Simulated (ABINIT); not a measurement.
SnPt:

```
Pt Sn
1.0
     4.10140    0.00000    0.00000
    -2.05070    3.55192    0.00000
     0.00000    0.00000    5.44050
Pt Sn
2 2
Direct
  0.00000 0.00000 0.50000
  0.00000 0.00000 0.00000
  0.66667 0.33333 0.75000
  0.33333 0.66667 0.25000
```

* Program: ABINIT 10.8.3 (patched build)
* Task: single point
* Functional: PBE
* Potentials or basis: JTH PAW PBE v2.0
* Cutoff: 599 eV
* k mesh: 8 × 8 × 5
* Occupations: fermi-dirac, width 0.05 eV
* Spin: no spin polarisation

On this cell: pressure 7.5 GPa; largest force under 0.003 eV/Å; band gap on the k mesh none (metal or under the smearing width).

The same run follows on a disturbed copy (atoms moved at random, drawn with an rms of 0.05 Å):

```
Pt Sn
1.0
     4.10140    0.00000    0.00000
    -2.05070    3.55192    0.00000
     0.00000    0.00000    5.44050
Pt Sn
2 2
Cartesian
  -0.0266 0.0179 2.7687
  0.0000 0.0012 -0.0064
  1.9898 1.1461 4.1438
  -0.0228 2.3977 1.3759
```

Problem. What changes?

Solution. The energy (extrapolated to zero smearing) moves by +14.6 meV/atom; pressure 8.0 GPa; largest force 1.018 eV/Å; band gap on the k mesh none (metal or under the smearing width).

Forces on the atoms (eV/Å):
```
Pt  -0.189 -0.138 -0.751
Pt  -0.392 -0.129  0.931
Sn   0.538  0.495 -0.388
Sn   0.042 -0.229  0.208
```

Stress tensor (GPa, compression positive):
```
 9.24  0.94 -0.13
 0.94  6.37 -0.20
-0.13 -0.20  8.26
```

Caveats: the atomic spheres overlap (some runs).

Time and hardware: of two timed runs behind this (PBE single point; inputs of 4 atoms), the shorter needed 2.2 min of wall time and the longer 12 min, on one thread of Arm Neoverse V2. Launch command: `abinit run.abi > log 2>&1`. The hosts were shared with other jobs, which can slow a run.
